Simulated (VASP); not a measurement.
# ZrN (Fm-3m) in VASP: a series of runs

Aim: see how the results for ZrN move with the level of theory and the settings. Levels: PBE+U, PBE+D3(BJ). Tasks: density of states, equation of state.

Everything below comes from runs of VASP 6.6.1. Logs are shortened: lines on timing, memory, paths and dates and some standing lists are left out, and cuts for length are marked.

### 1 The structure

Symmetry: Fm-3m, No. 225, cubic system. The conventional cell has a = 4.600 Å, b = 4.600 Å, c = 4.600 Å, α = 90.00°, β = 90.00°, γ = 90.00°. Around Zr (site symmetry m-3m) lie 6 N at 2.30 Å. Around N (site symmetry m-3m) lie 6 Zr at 2.30 Å.

### 2 Density of states, PBE+U (cell strained at random at fixed volume)

File run.py:

```python
from ase.calculators.vasp import Vasp
from ase.dft.dos import DOS
from ase.io import read

atoms = read('POSCAR')
calc = Vasp(
    directory='calc',
    xc='pbe',
    pp='PBE',
    setups='recommended',
    prec='Accurate',
    encut=700,
    ediff=1e-06,
    ismear=0,
    sigma=0.05,
    lreal=False,
    lasph=False,
    nelm=100,
    algo='Fast',
    isif=2,
    lwave=False,
    lcharg=False,
    lmaxmix=4,
    ldautype=2,
    ldauprint=1,
    lorbit=11,
    ldau_luj={'Zr': {'L': 2, 'U': 5, 'J': 0}},
    kpts=[10, 10, 10],
    gamma=True,
    nbands=16,
)
atoms.calc = calc

print('energy (eV):', atoms.get_potential_energy())
print('free energy (eV):', atoms.get_potential_energy(force_consistent=True))
print('forces (eV/A):')
print(atoms.get_forces())
print('stress (eV/A^3, Voigt):', atoms.get_stress())
print('Fermi level (eV):', calc.get_fermi_level())
dos = DOS(calc, width=0.1, window=(-10, 10), npts=301)
print('E - E_F (eV), DOS (1/eV)')
for e, g in zip(dos.get_energies(), dos.get_dos()):
    print(f'{e:8.3f} {g:10.4f}')
```

File POSCAR:

```
ZrN
1.0
   -0.0127360000      2.2778500000      2.2677790000
    2.3208610000     -0.0723530000      2.3273960000
    2.2519860000      2.2685920000     -0.0034770000
Zr N
1 1
Direct
    0.5000000000      0.5000000000      0.5000000000
    0.0000000000      0.0000000000      0.0000000000
```

Potentials or basis: VASP PAW PBE potentials, release 64 (Zr_sv, N).

Command:

```bash
> python run.py
```

Output:

```text
energy (eV): -17.01137276
free energy (eV): -17.01167677
forces (eV/A):
[[ 0.  0.  0.]
 [-0. -0. -0.]]
stress (eV/A^3, Voigt): [-0.09742262 -0.07662702 -0.08829867 -0.01879319  0.01655931 -0.02607424]
Fermi level (eV): 12.74605481
E - E_F (eV), DOS (1/eV)
 -10.000     0.0000
  -9.933     0.0000
  -9.867     0.0000
  -9.800     0.0000
  -9.733     0.0000
  -9.667     0.0000
[... 293 lines left out ...]
   9.933     0.2606
  10.000     0.4279
```

It took 6.6 min on 1 thread of Intel Xeon Platinum 8488C (Sapphire Rapids), shared host; peak memory 0.39 GiB.

What came out:

- Free energy: -17.0117 eV
- Pressure: 14.0 GPa
- Band gap on the k mesh: none (metal or under the smearing width)
- Valence electrons inside the program's atomic spheres: Zr 9.66; N 3.72

States per cell in windows of 1 eV (zero at the Fermi level; states under -8 eV left out):
```
from (eV)  total  Zr1_d  N2_p  Zr1_p  Zr1_s  N2_s  N2_d
     -8.0   0.45   0.06  0.13   0.00   0.05  0.00  0.00
     -7.0   1.13   0.14  0.38   0.03   0.08  0.01  0.00
     -6.0   2.08   0.36  0.82   0.08   0.01  0.01  0.00
     -5.0   1.95   0.31  0.81   0.07   0.01  0.00  0.00
     -4.0   0.41   0.04  0.20   0.01   0.00  0.00  0.00
     -3.0   0.14   0.06  0.02   0.00   0.00  0.00  0.00
     -2.0   0.22   0.10  0.03   0.00   0.00  0.00  0.00
     -1.0   0.54   0.26  0.06   0.00   0.00  0.00  0.00
      0.0   0.81   0.41  0.10   0.00   0.01  0.00  0.00
      1.0   0.64   0.35  0.07   0.00   0.00  0.00  0.00
      2.0   1.42   0.86  0.14   0.01   0.02  0.02  0.00
      3.0   2.04   1.34  0.18   0.01   0.03  0.04  0.00
      4.0   2.13   1.42  0.14   0.03   0.05  0.09  0.00
      5.0   1.08   0.59  0.10   0.03   0.02  0.08  0.00
      6.0   0.92   0.53  0.13   0.03   0.02  0.02  0.00
      7.0   0.89   0.50  0.21   0.02   0.00  0.00  0.00
```

Eigenvalues of the final occupation matrices:
```tsv
site	spin	trace	eigenvalues
site 1 d	1	0.74	0.14 0.14 0.15 0.15 0.15
site 1 d	2	0.74	0.14 0.14 0.15 0.15 0.15
```

Caveat: U without spin polarisation on a metal has little footing.

### 3 Equation of state, PBE+D3(BJ), spin-orbit coupling, no magnetisation

File run.py:

```python
from ase.calculators.vasp import Vasp
from ase.eos import EquationOfState
from ase.io import Trajectory
from ase.io import read
from ase.units import GPa

atoms = read('ZrN.cif')
calc = Vasp(
    directory='calc',
    xc='pbe',
    pp='PBE',
    setups='minimal',
    prec='Accurate',
    encut=500,
    ediff=1e-07,
    ismear=-5,
    sigma=0.05,
    lreal=False,
    lasph=True,
    nelm=80,
    algo='Normal',
    isif=2,
    lwave=False,
    lcharg=False,
    lorbit=11,
    lsorbit=True,
    gga_compat=False,
    lmaxmix=4,
    ivdw=12,
    kpts=[7, 7, 7],
    gamma=True,
)
atoms.calc = calc
cell = atoms.cell.copy()
volumes, energies = [], []
traj = Trajectory('eos.traj', 'w')
for x in [0.94, 0.96, 0.98, 1.0, 1.02, 1.04, 1.06]:
    atoms.set_cell(cell * x ** (1 / 3), scale_atoms=True)
    volumes.append(atoms.get_volume())
    energies.append(atoms.get_potential_energy())
    traj.write(atoms)
    print(f'{x:5.2f} {volumes[-1]:12.5f} {energies[-1]:14.6f}')

v0, e0, B = EquationOfState(volumes, energies, eos='birchmurnaghan').fit()
print(f'V0 = {v0:.4f} A^3, E0 = {e0:.6f} eV, B = {B / GPa:.2f} GPa')
```

File ZrN.cif:

```cif
data_ZrN
_cell_length_a 3.25269119
_cell_length_b 3.25269119
_cell_length_c 3.25269119
_cell_angle_alpha 60.00000000
_cell_angle_beta 60.00000000
_cell_angle_gamma 60.00000000
_space_group_name_H-M_alt 'P1'
_space_group_name_Hall 'P 1'
_space_group_IT_number 1
loop_
_space_group_symop_operation_xyz
'x,y,z'
loop_
_atom_site_label
_atom_site_type_symbol
_atom_site_symmetry_multiplicity
_atom_site_Wyckoff_symbol
_atom_site_fract_x
_atom_site_fract_y
_atom_site_fract_z
_atom_site_occupancy
Zr1 Zr 1 a 0.5000000000 0.5000000000 0.5000000000 1
N1 N 1 a 0.0000000000 0.0000000000 0.0000000000 1
```

Potentials or basis: VASP PAW PBE potentials, release 64 (Zr_sv, N).

Command:

```bash
> python run.py
```

It took 30 min on 1 thread of Intel Xeon Platinum 8488C (Sapphire Rapids), shared host; peak memory 0.32 GiB.

The run converged. Its results:

```
Equilibrium volume                      : 11.87 Å³/atom
Bulk modulus                            : 262 GPa
Pressure derivative of the bulk modulus : 4.3
```

Energy against volume, from the lowest point:
| volume (Å³/atom) | energy (meV/atom) |
| --- | --- |
| 11.437 | 13.48 |
| 11.680 | 2.32 |
| 11.924 | 0.00 |
| 12.167 | 5.67 |
| 12.410 | 18.48 |
| 12.654 | 37.77 |
| 12.897 | 62.70 |

### 4 The reference run

An earlier run on the cell as given: functional PBE; potentials or basis VASP PAW PBE potentials, release 64 (Zr_sv, N); cutoff 520 eV; k mesh 10 × 10 × 10; occupations fermi-dirac, width 0.05 eV; no spin polarisation.

- Pressure: -0.6 GPa
- Band gap on the k mesh: none (metal or under the smearing width)

### 5 Overview

```csv
task,level,spin,U,cell,k mesh,cutoff (eV),smearing,other keys,gap on the mesh (eV),pressure (GPa)
density of states,PBE+U,off,Zr d U = 5 eV,cell strained at random at fixed volume,10 × 10 × 10,700,gaussian 0.05 eV,LASPH = no; ENCUT = 700,none,14.0
equation of state,PBE+D3(BJ),"SOC, no magnetisation",-,as given,7 × 7 × 7,500,tetrahedron,-,-,-
single point,PBE,off,-,as given,10 × 10 × 10,520,fermi-dirac 0.05 eV,-,none,-0.6
```

Alike in all rows: potentials or basis VASP PAW PBE potentials, release 64 (Zr_sv, N).

Caveats: U without spin polarisation on a metal has little footing (some runs).

Total energies depend on the potentials used, so only differences within one code and one set of settings carry meaning.
